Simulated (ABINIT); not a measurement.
# Cu (Fm-3m) in ABINIT: settings compared

Aim: see how the results for Cu move with the level of theory and the settings. Levels: SOGGA, PBE, LDA, TB-mBJ. Tasks: band structure, equation of state.

Everything below comes from runs of ABINIT 10.8.3 (patched build). Logs are shortened: lines on timing, memory, paths and dates and some standing lists are left out, and cuts for length are marked. The log counts tension as positive stress, the text compression.

### Step 1. The crystal as given

It takes space group Fm-3m (No. 225, cubic). Conventional cell: a = 3.615 Å, b = 3.615 Å, c = 3.615 Å, α = 90.00°, β = 90.00°, γ = 90.00°. Cu (site symmetry m-3m) is surrounded by 12 Cu at 2.56 Å.

### Step 2. Band structure, SOGGA

Input file run.abi:

```
# Datasets: ground state, then fixed potential
ndtset 2

# Pseudopotentials
pp_dirpath "./"
pseudos "Cu.upf"

# Structure
acell 3*1.0 Angstrom
rprim
     0.0000000000     1.8075000000     1.8075000000
     1.8075000000     0.0000000000     1.8075000000
     1.8075000000     1.8075000000     0.0000000000
ntypat 1
znucl 29
natom 1
typat 1
xcart
     0.0000000000     0.0000000000     0.0000000000 Angstrom

# Plane-wave basis
ecut 46.0

# Exchange and correlation
ixc -150130

# Bands and occupations
occopt 3
tsmear 0.05 eV

# SCF cycle
nstep 100

# Output
iomode 3
prtwf 0
prteig 0
prtebands 0
enunit 1
prtden1 1

# Dataset 1
kptopt1 1
ngkpt1 13 13 13
nshiftk1 1
shiftk1 0.0 0.0 0.0
nband1 14
tolvrs1 1.0e-10

# Dataset 2: bands along G-X-W-K-G-L-U-W-L-K
iscf2 -2
getden2 1
nband2 18
nbdbuf2 2
tolwfr2 1.0e-12
kptopt2 -9
ndivsm2 8
prteig2 1
kptbounds2
     0.0000000000     0.0000000000     0.0000000000
     0.5000000000     0.0000000000     0.5000000000
     0.5000000000     0.2500000000     0.7500000000
     0.3750000000     0.3750000000     0.7500000000
     0.0000000000     0.0000000000     0.0000000000
     0.5000000000     0.5000000000     0.5000000000
     0.6250000000     0.2500000000     0.6250000000
     0.5000000000     0.2500000000     0.7500000000
     0.5000000000     0.5000000000     0.5000000000
     0.3750000000     0.3750000000     0.7500000000
```

Potentials or basis: PseudoDojo NC SR PBEsol v0.4.1 standard.

Run with:

```
> abinit run.abi > log 2>&1
```

run.abo:

```text
.Version 10.8.3 of ABINIT
 DATASET    1 : space group Fm -3 m (#225); Bravais cF (face-center cubic)
================================================================================
 Values of the parameters that define the memory need for DATASET  1.
     intxc =       0    ionmov =       0      iscf =       7    lmnmax =       6
     lnmax =       6     mgfft =      30  mpssoang =       3    mqgrid =    3001
     natom =       1  nloc_mem =       1    nspden =       1   nspinor =       1
    nsppol =       1      nsym =      48    n1xccc =    2501    ntypat =       1
    occopt =       3   xclevel =       2
       mpw =        1219          nfft =       27000          nkpt =          84
================================================================================
================================================================================

 DATASET    2 : space group Fm -3 m (#225); Bravais cF (face-center cubic)
================================================================================
 Values of the parameters that define the memory need for DATASET  2.
     intxc =       0    ionmov =       0      iscf =      -2    lmnmax =       6
     lnmax =       6     mgfft =      30  mpssoang =       3    mqgrid =    3001
     natom =       1  nloc_mem =       1    nspden =       1   nspinor =       1
    nsppol =       1      nsym =      48    n1xccc =    2501    ntypat =       1
    occopt =       3   xclevel =       2
       mpw =        1243          nfft =       27000          nkpt =         139
================================================================================
================================================================================

--------------------------------------------------------------------------------
------------- Echo of variables that govern the present computation ------------
--------------------------------------------------------------------------------
 -outvars: echo values of preprocessed input variables --------
            acell      1.8897261259E+00  1.8897261259E+00  1.8897261259E+00 Bohr
              amu      6.35460000E+01
             ecut      4.60000000E+01 Hartree
           enunit           1
           getden1          0
           getden2          1
             iscf1          7
             iscf2         -2
                       outvar_i_n : Printing only first  50 k-points.
              ixc     -150130
           jdtset        1    2
                       outvar_i_n : Printing only first  50 k-points.
           kptopt1          1
           kptopt2         -9
         kptrlatt       13    0    0      0   13    0      0    0   13
          kptrlen1     6.27965122E+01
          kptrlen2     3.00000000E+01
            natom           1
            nband1         14
            nband2         18
           nbdbuf1          0
           nbdbuf2          2
           ndtset           2
           ndivsm1          0
           ndivsm2          8
            ngfft          30      30      30
             nkpt1         84
             nkpt2        139
            nstep         100
             nsym          48
           ntypat           1
                       prtocc : prtvol=0, do not print more k-points.
           occopt           3
        prtebands           0
           prteig1          0
           prteig2          1
            prtwf           0
            rprim      0.0000000000E+00  1.8075000000E+00  1.8075000000E+00
                       1.8075000000E+00  0.0000000000E+00  1.8075000000E+00
                       1.8075000000E+00  1.8075000000E+00  0.0000000000E+00
           shiftk1     0.00000000E+00  0.00000000E+00  0.00000000E+00
           shiftk2     5.00000000E-01  5.00000000E-01  5.00000000E-01
          spgroup         225
           tolvrs1     1.00000000E-10
           tolvrs2     0.00000000E+00
           tolwfr1     0.00000000E+00
           tolwfr2     1.00000000E-12
           tsmear      1.83746611E-03 Hartree
            typat      1
[... 161 lines left out ...]
 mkfilename : getden/=0, take file _DEN from output of DATASET   1.

 Real(R)+Recip(G) space primitive vectors, cartesian coordinates (Bohr,Bohr^-1):
 R(1)=  0.0000000  3.4156800  3.4156800  G(1)= -0.1463837  0.1463837  0.1463837
 R(2)=  3.4156800  0.0000000  3.4156800  G(2)=  0.1463837 -0.1463837  0.1463837
 R(3)=  3.4156800  3.4156800  0.0000000  G(3)=  0.1463837  0.1463837 -0.1463837
 Unit cell volume ucvol=  7.9700586E+01 bohr^3
 Angles (23,13,12)=  6.00000000E+01  6.00000000E+01  6.00000000E+01 degrees

 getcut: wavevector=  0.0000  0.0000  0.0000  ngfft=  30  30  30
         ecut(hartree)=     46.000   => boxcut(ratio)=   2.03642
--------------------------------------------------------------------------------

================================================================================
 Non-SCF case, kpt    1 (  0.00000  0.00000  0.00000), residuals and eigenvalues=
  4.27E-13  1.48E-13  1.41E-13  1.24E-13  1.36E-13  9.80E-13  3.95E-13  9.73E-14
  2.94E-13  1.17E-13  9.61E-14  6.70E-13  5.42E-13  4.84E-13  2.89E-13  4.70E-13
  1.28E-13  5.78E-13
 -3.7622E+00 -2.2011E+00 -2.2011E+00 -2.2011E+00  1.2470E-02  2.5353E-01
  2.5353E-01  2.5353E-01  2.8510E-01  2.8510E-01  1.1883E+00  1.2865E+00
  1.2865E+00  1.2865E+00  1.3736E+00  1.3736E+00  1.3736E+00  1.5110E+00
 Non-SCF case, kpt    2 (  0.02174  0.00000  0.02174), residuals and eigenvalues=
  5.13E-13  8.20E-14  1.50E-13  8.67E-13  1.77E-14  2.62E-13  3.83E-13  8.05E-13
  3.84E-13  4.45E-13  8.34E-14  6.51E-13  4.83E-13  5.18E-13  3.45E-13  2.50E-13
  7.34E-13  1.84E-13
 -3.7622E+00 -2.2011E+00 -2.2011E+00 -2.2011E+00  1.3317E-02  2.5327E-01
  2.5373E-01  2.5373E-01  2.8486E-01  2.8519E-01  1.1850E+00  1.2750E+00
  1.2750E+00  1.2826E+00  1.3787E+00  1.3855E+00  1.3855E+00  1.5144E+00
[... 945 lines left out ...]
 Non-SCF case, kpt  138 (  0.38393  0.38393  0.73214), residuals and eigenvalues=
  2.10E-13  1.11E-13  1.66E-13  1.32E-13  9.51E-13  1.36E-13  4.60E-13  9.87E-13
  9.68E-13  7.65E-13  6.12E-14  1.90E-13  1.04E-13  9.11E-13  3.43E-13  7.52E-13
  5.69E-13  3.73E-05
 -3.7615E+00 -2.2042E+00 -2.2035E+00 -2.2023E+00  2.0744E-01  2.1479E-01
  2.5828E-01  2.8782E-01  3.0305E-01  5.2161E-01  5.5164E-01  6.5864E-01
  9.2623E-01  1.0703E+00  1.4539E+00  1.6713E+00  1.7101E+00  1.8295E+00
 Non-SCF case, kpt  139 (  0.37500  0.37500  0.75000), residuals and eigenvalues=
  7.51E-13  5.48E-13  2.86E-13  8.13E-13  3.87E-13  6.81E-13  3.81E-13  2.95E-13
  9.02E-13  3.24E-13  2.48E-13  8.99E-13  3.76E-13  7.45E-14  2.71E-13  4.89E-13
  7.13E-12  3.55E-05
 -3.7615E+00 -2.2043E+00 -2.2035E+00 -2.2023E+00  2.0502E-01  2.1336E-01
  2.6198E-01  2.8996E-01  3.0386E-01  5.1744E-01  5.6925E-01  6.4784E-01
  9.1483E-01  1.0663E+00  1.4196E+00  1.6923E+00  1.7360E+00  1.8463E+00

--- !ResultsGS
iteration_state: {dtset: 2, }
comment   : Summary of ground state results
lattice_vectors:
- [  0.0000000,   3.4156800,   3.4156800, ]
- [  3.4156800,   0.0000000,   3.4156800, ]
- [  3.4156800,   3.4156800,   0.0000000, ]
lattice_lengths: [   4.83050,    4.83050,    4.83050, ]
lattice_angles: [ 60.000,  60.000,  60.000, ] # degrees, (23, 13, 12)
lattice_volume:   7.9700586E+01
convergence: {deltae:  0.000E+00, res2:  0.000E+00, residm:  9.999E-13, diffor:  0.000E+00, }
etotal    :  -1.89354922E+02
entropy   :   0.00000000E+00
fermie    :   3.67850005E-01
cartesian_stress_tensor: null
pressure_GPa: null
xred      :
- [  0.0000E+00,   0.0000E+00,   0.0000E+00, Cu]
cartesian_forces: null
force_length_stats: {min: null, max: null, mean: null, }
...

 Integrated electronic density in atomic spheres:
 ------------------------------------------------
 Atom  Sphere_radius  Integrated_density
    1        2.00000         17.33336456
================================================================================

 ----iterations are completed or convergence reached----

 Mean square residual over all n,k,spin=   41.020E-14; max=  99.993E-14
 reduced coordinates (array xred) for    1 atoms
       0.000000000000      0.000000000000      0.000000000000

 cartesian coordinates (angstrom) at end:
    1      0.00000000000000     0.00000000000000     0.00000000000000
 length scales=  1.889726125908  1.889726125908  1.889726125908 bohr
              =  1.000000000000  1.000000000000  1.000000000000 angstroms
 Eigenvalues (   eV  ) for nkpt= 139  k points:
 kpt#   1, nband= 18, wtk=  1.00000, kpt=  0.0000  0.0000  0.0000 (reduced coord)
-102.37366  -59.89536  -59.89536  -59.89536    0.33933    6.89880    6.89880    6.89880
   7.75789    7.75789   32.33453   35.00779   35.00779   35.00779   37.37877   37.37877
  37.37877   41.11572
 kpt#   2, nband= 18, wtk=  1.00000, kpt=  0.0217  0.0000  0.0217 (reduced coord)
-102.37357  -59.89585  -59.89556  -59.89556    0.36237    6.89170    6.90434    6.90434
   7.75146    7.76045   32.24648   34.69549   34.69549   34.90037   37.51608   37.70273
  37.70273   41.20976
 kpt#   3, nband= 18, wtk=  1.00000, kpt=  0.0435  0.0000  0.0435 (reduced coord)
-102.37331  -59.89733  -59.89614  -59.89614    0.43133    6.87055    6.92094    6.92094
   7.73235    7.76808   32.00756   34.02169   34.02169   34.60464   37.90257   38.41113
  38.41113   41.38574
 kpt#   4, nband= 18, wtk=  1.00000, kpt=  0.0652  0.0000  0.0652 (reduced coord)
-102.37287  -59.89974  -59.89709  -59.89709    0.54583    6.83583    6.94850    6.94850
   7.70114    7.78064   31.67110   33.23779   33.23779   34.17811   38.48441   39.25153
  39.25153   41.18492
 kpt#   5, nband= 18, wtk=  1.00000, kpt=  0.0870  0.0000  0.0870 (reduced coord)
[... 525 lines left out ...]
   8.23621   13.39492   14.53515   19.42617   25.97685   29.39427   41.47236   43.82879
  44.79318   49.57480
 kpt# 137, nband= 18, wtk=  1.00000, kpt=  0.3929  0.3929  0.7143 (reduced coord)
-102.35554  -59.97928  -59.96018  -59.92622    5.69823    5.89219    6.93104    7.75308
   8.23655   13.88919   14.73141   18.56110   25.56604   29.24984   40.52069   44.71852
  45.68541   49.58024
 kpt# 138, nband= 18, wtk=  1.00000, kpt=  0.3839  0.3839  0.7321 (reduced coord)
-102.35529  -59.97938  -59.96113  -59.92760    5.64471    5.84462    7.02804    7.83195
   8.24649   14.19373   15.01101   17.92238   25.20390   29.12344   39.56377   45.47922
  46.53365   49.78192
 kpt# 139, nband= 18, wtk=  1.00000, kpt=  0.3750  0.3750  0.7500 (reduced coord)
-102.35514  -59.98122  -59.95962  -59.92878    5.57883    5.80594    7.12890    7.89020
   8.26845   14.08030   15.49003   17.62871   24.89388   29.01540   38.62991   46.04887
  47.23972   50.23972

== END DATASET(S) ==============================================================
================================================================================

 -outvars: echo values of variables after computation  --------
            acell      1.8897261259E+00  1.8897261259E+00  1.8897261259E+00 Bohr
           etotal1    -1.8935492163E+02
            fcart1    -0.0000000000E+00 -0.0000000000E+00 -0.0000000000E+00
            rprim      0.0000000000E+00  1.8075000000E+00  1.8075000000E+00
                       1.8075000000E+00  0.0000000000E+00  1.8075000000E+00
                       1.8075000000E+00  1.8075000000E+00  0.0000000000E+00
           strten1     2.8646136619E-04  2.8646136619E-04  2.8646136619E-04
                       0.0000000000E+00  0.0000000000E+00  0.0000000000E+00
 Calculation completed.
```

It took 58 s on 1 thread of Arm Neoverse V2, shared host; peak memory 0.11 GiB.

Results:

| Quantity | Value |
| --- | --- |
| Free energy | -5152.6099 eV |
| Pressure | -8.4 GPa |
| Band gap on the k mesh | none (metal or under the smearing width) |
| Valence electrons inside the program's atomic spheres | Cu 17.33 (radii [1.0584] Å) |

Levels at the corners of the path, in eV from the Fermi level:
```tsv
point	band 5	band 6	band 7	band 8	band 9	band 10	band 11	band 12	band 13	band 14
Γ	-9.67	-3.11	-3.11	-3.11	-2.25	-2.25	22.32	25.00	25.00	25.00
X	-5.03	-4.55	-1.69	-1.54	-1.54	1.17	6.91	12.79	12.79	17.30
W	-4.27	-3.66	-3.66	-2.30	-1.54	5.94	5.94	8.05	8.57	27.95
K	-4.43	-4.20	-2.88	-2.12	-1.74	4.07	5.48	7.62	14.88	19.01
Γ	-9.67	-3.11	-3.11	-3.11	-2.25	-2.25	22.32	25.00	25.00	25.00
L	-5.26	-3.14	-3.14	-1.68	-1.68	-1.34	3.59	20.78	21.83	21.83
U	-4.43	-4.20	-2.88	-2.12	-1.74	4.07	5.48	7.62	14.88	19.01
W	-4.27	-3.66	-3.66	-2.30	-1.54	5.94	5.94	8.05	8.57	27.95
L	-5.26	-3.14	-3.14	-1.68	-1.68	-1.34	3.59	20.78	21.83	21.83
K	-4.43	-4.20	-2.88	-2.12	-1.74	4.07	5.48	7.62	14.88	19.01
```

Caveat: the potentials were made for another functional, which shifts forces and pressure.

### Step 3. Equation of state, PBE

Input file run.abi:

```
# Datasets: one volume each
ndtset 7
getwfk -1
scalecart1 3*0.9795861087
scalecart2 3*0.9864848297
scalecart3 3*0.9932883884
scalecart4 3*1.0000000000
scalecart5 3*1.0066227096
scalecart6 3*1.0131594038
scalecart7 3*1.0196128224

# Pseudopotentials
pp_dirpath "./"
pseudos "Cu.GGA_PBE-JTH.xml"

# Structure
acell 3*1.0
rprim
     0.0000000000     3.4156799703     3.4156799703
     3.4156799703     0.0000000000     3.4156799703
     3.4156799703     3.4156799703     0.0000000000
ntypat 1
znucl 29
natom 1
typat 1
xred
     0.0000000000     0.0000000000     0.0000000000

# Plane-wave basis
ecut 544.227725 eV
pawecutdg 40.0

# k points
kptopt 1
ngkpt 13 13 13
nshiftk 1
shiftk 0.0 0.0 0.0

# Exchange and correlation
ixc 11

# Bands and occupations
nband 14
occopt 3
tsmear 0.05 eV

# SCF cycle
nstep 100
tolvrs 1.0e-9

# Output
iomode 3
prtwf 1
prtden 0
prteig 0
prtebands 0
```

Potentials or basis: JTH PAW PBE v2.0.

Run with:

```
> abinit run.abi > log 2>&1
```

Run time: 81 s. Hardware: 1 thread of Arm Neoverse V2, shared host; peak memory 0.13 GiB.

The run converged. Its results:

* Equilibrium volume: 11.95 Å³/atom
* Bulk modulus: 141 GPa
* Pressure derivative of the bulk modulus: 5.1 (rough: it moves with the points fitted)

Energy against volume, from the lowest point:
```
volume (Å³/atom)  energy (meV/atom)
          11.102              30.36
          11.338              15.38
          11.574               5.01
          11.810               0.37
          12.047               0.00
          12.283               3.89
          12.519              10.53
```

Caveat: the cutoff is too short for stress, so the log's stress isn't used; pressures at fixed basis lie under the slope of the energies.

### Step 4. Equation of state, LDA

run.abi: that of step 3 with these lines changed.

```diff
@@ -13,3 +13,3 @@
 pp_dirpath "./"
-pseudos "Cu.GGA_PBE-JTH.xml"
+pseudos "Cu.LDA_PW-JTH.xml"
 
@@ -29,4 +29,4 @@
 # Plane-wave basis
-ecut 544.227725 eV
-pawecutdg 40.0
+ecut 15.0
+pawecutdg 30.0
 
@@ -39,3 +39,3 @@
 # Exchange and correlation
-ixc 11
+ixc 7
 
@@ -44,3 +44,3 @@
 occopt 3
-tsmear 0.05 eV
+tsmear 0.00183747
```

Potentials or basis: JTH PAW LDA v2.0.

Run with:

```
> abinit run.abi > log 2>&1
```

Wall time 43 s (1 thread of Arm Neoverse V2, shared host); peak memory 0.11 GiB.

Results (log left out):

* Equilibrium volume: 10.83 Å³/atom (rough: see the caveat)
* Bulk modulus: 176 GPa (rough)

Energy against volume, from the lowest point:
| volume (Å³/atom) | energy (meV/atom) |
| --- | --- |
| 11.102 | 0.00 |
| 11.338 | 8.47 |
| 11.574 | 21.27 |
| 11.810 | 38.21 |
| 12.047 | 58.47 |
| 12.283 | 81.37 |
| 12.519 | 107.62 |

Caveat: the cutoff is too short for stress, so the log's stress isn't used; pressures at fixed basis lie under the slope of the energies; the minimum lies near or beyond the end of the volumes run.

(Part 1 of 2 ends here.)
